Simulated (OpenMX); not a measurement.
# TiPd (Pm-3m) in OpenMX: notebook

One crystal, TiPd, is run at these levels: PBE; tasks: single point.

Everything below comes from runs of OpenMX 3.8.5. Logs are shortened: lines on timing, memory, paths and dates and some standing lists are left out, and cuts for length are marked.

## Step 1: Starting point

The structure is cubic, space group Pm-3m (No. 221). Conventional cell: a = 3.180 Å, b = 3.180 Å, c = 3.180 Å, α = 90.00°, β = 90.00°, γ = 90.00°. Around Pd (site symmetry m-3m) lie 8 Ti at 2.75 Å. Ti (site symmetry m-3m) has 8 Pd at 2.75 Å as nearest neighbours.

## Step 2: Single point, PBE

The input, TiPd.dat:

```
System.CurrrentDirectory             ./
System.Name                          TiPd
DATA.PATH                            ./DFT_DATA13
level.of.stdout                      1
level.of.fileout                     0
Species.Number                       2
<Definition.of.Atomic.Species
  Pd  Pd7.0-s3p2d2           Pd_PBE13
  Ti  Ti7.0-s3p2d2           Ti_PBE13
Definition.of.Atomic.Species>

Atoms.Number                         2
Atoms.SpeciesAndCoordinates.Unit     FRAC
<Atoms.SpeciesAndCoordinates
    1  Pd    0.0000000000    0.0000000000    0.0000000000   8.000  8.000
    2  Ti    0.5000000000    0.5000000000    0.5000000000   6.000  6.000
Atoms.SpeciesAndCoordinates>

Atoms.UnitVectors.Unit               Ang
<Atoms.UnitVectors
     3.1800000000    0.0000000000    0.0000000000
     0.0000000000    3.1800000000    0.0000000000
     0.0000000000    0.0000000000    3.1800000000
Atoms.UnitVectors>

scf.XcType                           GGA-PBE
scf.SpinPolarization                 off
scf.ElectronicTemperature            580.226
scf.energycutoff                     400.0
scf.maxIter                          100
scf.EigenvalueSolver                 band
scf.Kgrid                            7 7 7
scf.Mixing.Type                      rmm-diisk
scf.Init.Mixing.Weight               0.05
scf.Min.Mixing.Weight                0.001
scf.Max.Mixing.Weight                0.3
scf.Mixing.History                   25
scf.Mixing.StartPulay                8
scf.criterion                        1.0e-8
scf.stress.tensor                    on
MD.Type                              nomd
```

Potentials or basis: OpenMX 2013 PBE set, Pd7.0-s3p2d2, Ti7.0-s3p2d2, grid cutoff 400 Ry.

Command:

```sh
> openmx TiPd.dat -nt 1 > TiPd.std
```

TiPd.out:

```text
Required cutoff energy (Ryd) for 3D-grids = 400.0000
      Used cutoff energy (Ryd) for 3D-grids = 437.2883, 437.2883, 437.2883
  Num. of grids of a-, b-, and c-axes = 40, 40, 40

  Num.Grid1.    40
  Num.Grid2.    40
  Num.Grid3.    40

  Cell_Volume =    217.009060754030 (Bohr^3)
  GridVol     =      0.003390766574 (Bohr^3)
  Cell vectors (bohr) of the grid cell (gtv)
    gtv_a =  0.150233216092,  0.000000000000,  0.000000000000
    gtv_b =  0.000000000000,  0.150233216092,  0.000000000000
    gtv_c =  0.000000000000,  0.000000000000,  0.150233216092
    |gtv_a| =  0.150233216092
    |gtv_b| =  0.150233216092
    |gtv_c| =  0.150233216092

***********************************************************

***********************************************************
                  SCF history at MD= 1
***********************************************************

   SCF=   1  NormRD=  1.000000000000  Uele= -29.125776851462
   SCF=   2  NormRD=  1.372150989139  Uele= -29.269743326884
   SCF=   3  NormRD=  1.299932666619  Uele= -29.308842069117
   SCF=   4  NormRD=  0.743595124603  Uele= -29.673295367940
   SCF=   5  NormRD=  0.362083974047  Uele= -29.952020684048
   SCF=   6  NormRD=  0.186009242322  Uele= -30.104568078799
   SCF=   7  NormRD=  0.131007859990  Uele= -30.137891894985
   SCF=   8  NormRD=  0.099214237794  Uele= -30.158833800669
   SCF=   9  NormRD=  0.116854985124  Uele= -30.155728715965
   SCF=  10  NormRD=  0.009620785052  Uele= -30.158912769761
   SCF=  11  NormRD=  0.001005389674  Uele= -30.162187255952
   SCF=  12  NormRD=  0.000131119886  Uele= -30.162071620678
   SCF=  13  NormRD=  0.000004128281  Uele= -30.162091169018
   SCF=  14  NormRD=  0.000000191835  Uele= -30.162091657808
   SCF=  15  NormRD=  0.000000039489  Uele= -30.162091697195
   SCF=  16  NormRD=  0.000000029006  Uele= -30.162091694592

***********************************************************
        Total energy (Hartree) at MD = 1
***********************************************************

  Uele.        -30.162091694592

  Ukin.         66.101211693391
  UH0.       -2331.965230749790
  UH1.           0.011843625311
  Una.         -68.688318645353
  Unl.          -2.057202752582
  Uxc0.        -11.841617772431
  Uxc1.        -11.841617772431
  Ucore.      2202.256979204712
  Uhub.          0.000000000000
  Ucs.           0.000000000000
  Uzs.           0.000000000000
  Uzo.           0.000000000000
  Uef.           0.000000000000
  UvdW           0.000000000000
  Utot.       -158.023953169174

  Note:
[... 19 lines left out ...]
  (see also PRB 72, 045121(2005) for the energy contributions)

  Chemical potential (Hartree)      -0.201184140701

***********************************************************
           Eigenvalues (Hartree) of SCF KS-eq.
***********************************************************

   Chemical Potential (Hatree) =  -0.20118414070066
   Number of States            =  27.99999999999993
   Eigenvalues
              Up-spin           Down-spin

   kloop=0
   k1=  -0.42857 k2=  -0.42857 k3=  -0.42857

    1   -2.31607235632168  -2.31607235632168
    2   -2.06761562802236  -2.06761562802236
    3   -2.06757989138343  -2.06757989138343
    4   -2.06757987599778  -2.06757987599778
    5   -1.44636053109491  -1.44636053109491
    6   -1.44636050563130  -1.44636050563130
[... 13 lines left out ...]
   20    0.07832289731311   0.07832289731311
   21    0.07832534491591   0.07832534491591
   [... 17 higher levels ...]

   kloop=1
   k1=  -0.42857 k2=  -0.42857 k3=  -0.28571

    1   -2.31626090988115  -2.31626090988115
    2   -2.06728962510050  -2.06728962510050
    3   -2.06724663297431  -2.06724663297431
    4   -2.06636111533001  -2.06636111533001
    5   -1.44630994256602  -1.44630994256602
    6   -1.44627616124419  -1.44627616124419
[... 13 lines left out ...]
   20    0.06910928159238   0.06910928159238
   21    0.11997485605874   0.11997485605874
   [... 17 higher levels ...]

   [... 169 further k-points ...]

   kloop=171
   k1=   0.00000 k2=  -0.00000 k3=   0.00000

    1   -2.31757095690926  -2.31757095690926
    2   -2.06354395106724  -2.06354395106724
    3   -2.06354394547502  -2.06354394547502
    4   -2.06354393869838  -2.06354393869838
    5   -1.44091296786979  -1.44091296786979
    6   -1.44091295617536  -1.44091295617536
[... 13 lines left out ...]
   20    0.12107960366222   0.12107960366222
   21    0.12107960602895   0.12107960602895
   [... 17 higher levels ...]

***********************************************************
                   Mulliken populations
***********************************************************

  Total spin moment (muB)   0.000000000

                    Up spin      Down spin     Sum           Diff
      1   Pd      8.160844341  8.160844341  16.321688682   0.000000000
      2   Ti      5.839155659  5.839155659  11.678311318   0.000000000

 Sum of MulP: up   =    14.00000 down          =    14.00000
              total=    28.00000 ideal(neutral)=    28.00000

  Decomposed Mulliken populations

    1   Pd          Up spin      Down spin     Sum           Diff
            multiple
  s           0    0.452782214  0.452782214   0.905564428   0.000000000
   sum over m      0.452782214  0.452782214   0.905564428   0.000000000
  s           1    0.014853561  0.014853561   0.029707121   0.000000000
   sum over m      0.014853561  0.014853561   0.029707121   0.000000000
  s           2    0.010237713  0.010237713   0.020475426   0.000000000
   sum over m      0.010237713  0.010237713   0.020475426   0.000000000
   sum over m+mul  0.477873488  0.477873488   0.955746975   0.000000000
  px          0    0.995816095  0.995816095   1.991632191   0.000000000
  py          0    0.995816086  0.995816086   1.991632172   0.000000000
  pz          0    0.995816084  0.995816084   1.991632167   0.000000000
   sum over m      2.987448265  2.987448265   5.974896530   0.000000000
  px          1    0.071747886  0.071747886   0.143495772   0.000000000
  py          1    0.071748217  0.071748217   0.143496434   0.000000000
  pz          1    0.071748170  0.071748170   0.143496340   0.000000000
   sum over m      0.215244273  0.215244273   0.430488547   0.000000000
   sum over m+mul  3.202692538  3.202692538   6.405385077   0.000000000
  d3z^2-r^2   0    0.912359121  0.912359121   1.824718241   0.000000000
  dx^2-y^2    0    0.912359174  0.912359174   1.824718349   0.000000000
  dxy         0    0.899250351  0.899250351   1.798500703   0.000000000
  dxz         0    0.899250333  0.899250333   1.798500666   0.000000000
  dyz         0    0.899250422  0.899250422   1.798500843   0.000000000
   sum over m      4.522469401  4.522469401   9.044938802   0.000000000
  d3z^2-r^2   1   -0.008401180 -0.008401180  -0.016802361   0.000000000
  dx^2-y^2    1   -0.008401183 -0.008401183  -0.016802365   0.000000000
  dxy         1   -0.008462884 -0.008462884  -0.016925768   0.000000000
  dxz         1   -0.008462876 -0.008462876  -0.016925752   0.000000000
  dyz         1   -0.008462962 -0.008462962  -0.016925925   0.000000000
   sum over m     -0.042191086 -0.042191086  -0.084382172   0.000000000
   sum over m+mul  4.480278315  4.480278315   8.960556631   0.000000000

    2   Ti          Up spin      Down spin     Sum           Diff
            multiple
  s           0    0.994019129  0.994019129   1.988038257   0.000000000
   sum over m      0.994019129  0.994019129   1.988038257   0.000000000
  s           1    0.302086372  0.302086372   0.604172744   0.000000000
   sum over m      0.302086372  0.302086372   0.604172744   0.000000000
  s           2    0.002612481  0.002612481   0.005224963   0.000000000
   sum over m      0.002612481  0.002612481   0.005224963   0.000000000
   sum over m+mul  1.298717982  1.298717982   2.597435964   0.000000000
  px          0    0.983670861  0.983670861   1.967341721   0.000000000
  py          0    0.983670914  0.983670914   1.967341828   0.000000000
  pz          0    0.983670906  0.983670906   1.967341811   0.000000000
   sum over m      2.951012680  2.951012680   5.902025361   0.000000000
  px          1    0.108764779  0.108764779   0.217529559   0.000000000
  py          1    0.108764995  0.108764995   0.217529990   0.000000000
  pz          1    0.108764995  0.108764995   0.217529990   0.000000000
   sum over m      0.326294769  0.326294769   0.652589539   0.000000000
   sum over m+mul  3.277307450  3.277307450   6.554614900   0.000000000
  d3z^2-r^2   0    0.225722958  0.225722958   0.451445916   0.000000000
  dx^2-y^2    0    0.225723092  0.225723092   0.451446185   0.000000000
  dxy         0    0.289285612  0.289285612   0.578571224   0.000000000
  dxz         0    0.289285571  0.289285571   0.578571141   0.000000000
  dyz         0    0.289286043  0.289286043   0.578572086   0.000000000
   sum over m      1.319303276  1.319303276   2.638606551   0.000000000
  d3z^2-r^2   1   -0.005268096 -0.005268096  -0.010536192   0.000000000
  dx^2-y^2    1   -0.005268061 -0.005268061  -0.010536121   0.000000000
  dxy         1   -0.015212257 -0.015212257  -0.030424515   0.000000000
  dxz         1   -0.015212259 -0.015212259  -0.030424518   0.000000000
  dyz         1   -0.015212375 -0.015212375  -0.030424751   0.000000000
   sum over m     -0.056173049 -0.056173049  -0.112346097   0.000000000
   sum over m+mul  1.263130227  1.263130227   2.526260454   0.000000000

***********************************************************
       xyz-coordinates (Ang) and forces (Hartree/Bohr)
***********************************************************

<coordinates.forces
  2
    1    Pd     0.00000   0.00000   0.00000  -0.000000000103 -0.000000000000  0.000000000000
    2    Ti     1.59000   1.59000   1.59000   0.000000000104 -0.000000000000 -0.000000000000
coordinates.forces>

***********************************************************
       Fractional coordinates of the final structure
***********************************************************

     1     Pd     0.00000000000000   0.00000000000000   0.00000000000000
     2     Ti     0.50000000000000   0.50000000000000   0.50000000000000
```

It took 90 s on 1 thread of Arm Neoverse V2, shared host; peak memory 0.78 GiB.

Results:

| Quantity | Value |
| --- | --- |
| Free energy | -4300.0733 eV |
| Pressure | -0.2 GPa |
| Band gap on the k mesh | none (metal or under the smearing width) |
| Mulliken charges | Pd -0.32; Ti +0.32 e |

Caveat: Mulliken charges move with the basis; the basis of atomic orbitals isn't converged, which shifts pressures, moduli and gaps.

[end of part 1 of 2]
